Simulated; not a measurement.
## BaMg2Sb2: energy above lowest point and pressure against volume scale

All results are calculated. Free energy against uniform scaling of the volume at fixed shape and fractions; periodic cell, basis, potentials, k mesh and filling as listed.

The cell before it is scaled or strained (space group P-3m1, No. 164):
```
CELL_PARAMETERS angstrom
4.78580 0.00000 0.00000
-2.39290 4.14470 0.00000
0.00000 0.00000 8.12690
ATOMIC_POSITIONS crystal
Ba 0.00000 0.00000 0.00000
Mg 0.33333 0.66667 0.62470
Mg 0.66667 0.33333 0.37530
Sb 0.33333 0.66667 0.26800
Sb 0.66667 0.33333 0.73200
```

Settings of every row: functional PBEsol; dispersion none; potentials PAW; wave cutoff 500 eV; density cutoff 2000 eV; k mesh 6x6x4; k shift 0x0x0; occupations cold; smearing width 0.02 eV; spin none.

Limits: no spin-orbit coupling, which can matter with elements this heavy.

| row | volume scale | V (Å³/atom) | energy above lowest point (meV/atom) | pressure (GPa) |
| --- | --- | --- | --- | --- |
| 1 | 0.9406 | 30.325 | 7.1 | 1.91 |
| 2 | 0.9703 | 31.283 | 0 | 0.5 |
| 3 | 1 | 32.241 | 0.7 | -0.7 |
| 4 | 1.0297 | 33.198 | ? | ? |
| 5 | 1.0594 | 34.156 | 21.1 | -2.61 |

Question: what energy above lowest point and pressure should row 4 give?

Worked fit of energy above lowest point. Take u = (V_r/V)^(2/3) − 1 with V_r = 31.762 Å³ an atom, which is twice the finite (Eulerian) strain; such expansions in the strain, on which the Birch-Murnaghan equation of state is built, carry the rest volume and the bulk modulus. The shown rows have u = 0.03135, 0.01018, -0.00993, -0.04729. Least squares give energy above lowest point = −0.55 − 35.9 × u + 8921 × u² meV/atom; a straight line predicts inner rows, each left out in turn, worse (root mean square 8.7 against 0.026 meV/atom). All shown rows lie on it to the printed digit. Its lowest point lies at u = 0.0020, or V = 31.67 Å³ an atom, and the curvature there gives the bulk modulus at fixed shape and fractions, B = (4/9)(1 + u)² E″(u)/V = 40.3 GPa. Letting shape and atoms relax would as a rule lower it, by much in layered, chain or molecular crystals. The withheld row has u = -0.02905, so the fit gives −0.55 − 35.9 × (-0.02905) + 8921 × (-0.02905)² = 8.0 meV/atom.

The calculation gave 8.1 meV/atom. The fit lies 0.1 meV/atom (1.2 % of the value, 0.47 % of the column's range) below it, one unit of the last digit.

Worked fit of pressure. Take u = (V_r/V)^(2/3) − 1 with V_r = 31.762 Å³ an atom, which is twice the finite (Eulerian) strain; such expansions in the strain, on which the Birch-Murnaghan equation of state is built, carry the rest volume and the bulk modulus. The shown rows have u = 0.03135, 0.01018, -0.00993, -0.04729. Least squares give pressure = −0.123 + 59.93 × u + 155.4 × u² GPa; a straight line predicts inner rows, each left out in turn, worse (root mean square 0.15 against 0.0068 GPa). All shown rows lie on it to the printed digit. The pressure vanishes at u = 0.0020, or V = 31.66 Å³ an atom, and there the bulk modulus at fixed shape and fractions is B = −V dP/dV = (2/3)(1 + u) dP/du = 40.5 GPa. Letting shape and atoms relax would as a rule lower it, by much in layered, chain or molecular crystals. The withheld row has u = -0.02905, so the fit gives −0.123 + 59.93 × (-0.02905) + 155.4 × (-0.02905)² = -1.73 GPa.

The calculation gave -1.73 GPa. The fit meets it to the printed digit.

Run times: 5 timed runs behind this (inputs of 5 atoms) needed 8.9 to 10 s of wall time each (median 9.2 s), on one thread of Arm Neoverse V1. The hosts were shared, and the program was a development build.
